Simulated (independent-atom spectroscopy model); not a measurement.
**Simulated characterisation of Hf₂PbC**

Density 13.386 g/cm³ (from a DFT-relaxed cell); formula mass 576 g/mol; mass fractions Hf 62.0 %, Pb 36.0 %, C 2.1 %.

**X-ray fluorescence.** Calculated with the Sherman equation for a thick sample under monochromatic light: primary fluorescence only, ideal detector. Only a fixed set of main lines is modelled (Kα, Kβ; from Sc Lℓ, Lη, Lα, Lβ1-4,6,15, Lγ1-3; from Gd Mα and Mβ, which are rough), and Siegbahn partners within 80 eV are merged at their weighted mean. Lines under 1 keV or 0.3 % are left out.

Conditions: 20.216 keV photons, incidence 60°, take-off 40° from the surface.

| energy (keV) | assignment | relative intensity | depth (μm) |
| --- | --- | --- | --- |
| 1.645 | Hf Mα1,2 | 2.1 | 0.32 |
| 1.699 | Hf Mβ | 0.45 | 0.21 |
| 2.347 | Pb Mα1,2 | 1.7 | 0.23 |
| 2.444 | Pb Mβ | 1.0 | 0.24 |
| 6.960 | Hf Lℓ | 2.6 | 1.6 |
| 7.893 | Hf Lα1,2 | 74.3 | 2.0 |
| 8.139 | Hf Lη | 1.3 | 2.2 |
| 8.905 | Hf Lβ4 | 11.3 | 2.6 |
| 9.023 | Hf Lβ6 | 1.0 | 2.6 |
| 9.023 | Hf Lβ1 | 61.5 | 2.6 |
| 9.163 | Hf Lβ3 | 15.3 | 2.7 |
| 9.184 | Pb Lℓ | 7.1 | 2.7 |
| 9.346 | Hf Lβ2,15 | 17.8 | 2.8 |
| 10.450 | Pb Lα2 | 11.1 | 2.2 |
| 10.516 | Hf Lγ1 | 9.5 | 2.2 |
| 10.551 | Pb Lα1 | 100.0 | 2.2 |
| 10.866 | Hf Lγ2,3 | 4.9 | 2.0 |
| 11.349 | Pb Lη | 1.5 | 2.0 |
| 12.142 | Pb Lβ6 | 1.4 | 2.2 |
| 12.307 | Pb Lβ4 | 6.0 | 2.3 |
| 12.614 | Pb Lβ1 | 68.1 | 2.4 |
| 12.620 | Pb Lβ2,15 | 22.9 | 2.4 |
| 12.794 | Pb Lβ3 | 7.1 | 2.5 |
| 14.765 | Pb Lγ1 | 15.9 | 2.7 |
| 15.097 | Pb Lγ2 | 1.9 | 2.9 |
| 15.216 | Pb Lγ3 | 2.2 | 2.7 |

The depth is the 1/e sampling depth of each line in this geometry.

**X-ray optical constants.** With n = 1 − δ + iβ, δ and β are computed by summing Henke factors over the formula unit; they are rough near edges. The attenuation length counts photoabsorption alone, and no critical angle is given where β exceeds 0.3 δ.

| hν (eV) | δ | β | attenuation length (μm) | critical angle (°) |
| --- | --- | --- | --- | --- |
| 91.84 | 5.679e-02 | 4.321e-02 | 0.0249 | – |
| 230 | 9.350e-03 | 8.606e-03 | 0.0498 | – |
| 277 | 6.893e-03 | 7.190e-03 | 0.0495 | – |
| 524.9 | 3.585e-03 | 2.681e-03 | 0.0701 | – |
| 634 | 2.824e-03 | 1.804e-03 | 0.0862 | – |
| 1010 | 1.362e-03 | 5.519e-04 | 0.177 | – |
| 1253.6 | 8.924e-04 | 2.869e-04 | 0.274 | – |
| 4510.8 | 1.034e-04 | 2.220e-05 | 0.985 | 0.824 |
| 4660 | 9.711e-05 | 1.983e-05 | 1.07 | 0.798 |
| 8047.8 | 3.217e-05 | 2.904e-06 | 4.22 | 0.460 |
| 17479.3 | 7.201e-06 | 7.244e-07 | 7.79 | 0.217 |

The total electron density is 3.25 per Å³.

**Photoelectron survey.** Peak areas are calculated for a homogeneous solid (computed cross sections, dipole angular factors, TPP-2M paths, tabulated binding energies of the elements, no chemical shifts). The TPP-2M gap parameter is set to 0, which shortens the paths if the solid is an insulator. At this photon energy non-dipole terms are ignored and TPP-2M is extrapolated. Listed are full shells bound by more than 14 eV, with kinetic energy above 150 eV and area above 1 % of the strongest (a doublet is listed only if both partners pass the cuts on binding and kinetic energy, and then whole if its stronger partner passes 1 %); Auger lines and the 2s levels of N, O and F are left out, and shallow levels are bands in real solids.

Conditions: photon energy 9251.7 eV, 54.7° between source and analyser.

Peaks as binding energy (eV) (assignment, relative intensity): 18.1 (Pb 5d5/2, 1.8), 20.7 (Pb 5d3/2, 1.5), 29.9 (Hf 5p3/2, 3.6), 38.0 (Hf 5p1/2, 2.3), 64.2 (Hf 5s, 2.7), 83.3 (Pb 5p3/2, 4.1), 106.4 (Pb 5p1/2, 2.5), 136.9 (Pb 4f7/2, 1.7), 141.7 (Pb 4f5/2, 1.4), 147.0 (Pb 5s, 2.4), 211.5 (Hf 4d5/2, 13.6), 220.0 (Hf 4d3/2, 10.4), 380.7 (Hf 4p3/2, 26.3), 412.2 (Pb 4d5/2, 14.7), 434.3 (Pb 4d3/2, 11.4), 438.2 (Hf 4p1/2, 15.7), 538.0 (Hf 4s, 15.1), 643.5 (Pb 4p3/2, 21.1), 761.9 (Pb 4p1/2, 12.3), 891.8 (Pb 4s, 10.3), 1662.0 (Hf 3d5/2, 60.7), 1716.0 (Hf 3d3/2, 45.6), 2107.0 (Hf 3p3/2, 100.0), 2365.0 (Hf 3p1/2, 56.9), 2484.0 (Pb 3d5/2, 57.6), 2586.0 (Pb 3d3/2, 43.7), 2601.0 (Hf 3s, 47.2), 3066.0 (Pb 3p3/2, 67.7), 3554.0 (Pb 3p1/2, 35.7), 3851.0 (Pb 3s, 25.4).

**Core-loss edges.** Calculated core-loss signals from Born partial cross sections, each subshell integrated from its own tabulated edge; fine structure, white lines and giant resonances are missing. Listed are K, p, d and f edges from 35 to 3200 eV; where a pair is split by more than 0.35 of the window only the lower edge is given, and overlap of windows is ignored.

Conditions: 80 keV beam, collection semi-angle 50 mrad, window 100 eV.

| edge (eV) | assignment | relative intensity | cross section (b) |
| --- | --- | --- | --- |
| 38 | Hf O2 | 100.0 | 131000 |
| 83 | Pb O2,3 | 36.7 | 96000 |
| 137 | Pb N6,7 | 11.6 | 30200 |
| 212 | Hf N4,5 | 11.6 | 15100 |
| 284 | C K | 4.2 | 10900 |
| 381 | Hf N3 | 2.3 | 2950 |
| 412 | Pb N4,5 | 1.7 | 4500 |
| 644 | Pb N3 | 0.45 | 1160 |
| 1662 | Hf M5 | 0.61 | 794 |
| 2107 | Hf M3 | 0.12 | 162 |
| 2484 | Pb M5 | 0.10 | 272 |
| 3066 | Pb M3 | 0.022 | 56.3 |
